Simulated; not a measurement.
Here is a calculation.

The input input.yaml:

```yaml
crystal:
  lattice:
    - [4.0620253061, 0.0, 0.0]
    - [-2.0310126531, 3.5178171059, 0.0]
    - [0.0, 0.0, 5.40910811]
  atoms:
    - { symbol: Ba, position: [0.0, 0.0, 0.0] }
    - { symbol: Si, position: [0.3333333333, 0.6666666667, 0.43576415] }
    - { symbol: Si, position: [0.6666666667, 0.3333333333, 0.56423585] }
hamiltonian:
  xc: { exchange: pbe, correlation: pbe, exx: { coeff: 0.5, omega: 0.2 } }
  pseudopotentials: { kind: paw }
kpoints:
  mp_grid: { grid: [4, 4, 3] }
scf:
  occupations: { method: fermi_dirac, width: 0.05 }
output:
  forces: true
  stress: true
  eigenvalues: true
  write_density: true
  write_potential: true
  elf: true
  volumetric_format: npy
```

Potentials or basis: built-in PAW.

The run is started by

```console
$ dft run input.yaml --threads 2 --pin off --max-ram 5632MiB --backend cpu --events-out ev --progress --plain --runs-dir out
```

What does it give for the pressure?

-1.8 GPa.

Predict the band gap on the k mesh.

none (metal or under the smearing width).

Estimate the largest force.

0.053 eV/Å.

Forces on the atoms (eV/Å):
```
Ba   0.000  0.000  0.000
Si   0.000  0.000 -0.053
Si   0.000  0.000  0.053
```

Caveat: the k mesh is coarse (spacing up to 0.45 Å⁻¹), so the values aren't converged, least of all with exact exchange; the PAW data sets come from PBE, with cores solved anew for the run's functional, which leaves a small shift of forces and pressure; the thresholds are loose for stress. Spin-orbit coupling is left out, which matters for the levels of Ba.

A run of the calculation behind this (3 atoms in its input) took 16 s of wall time on 2 threads of Arm Neoverse V1, with a peak memory of 0.81 GiB. The host was shared, so the time is rough. The program was a development build.
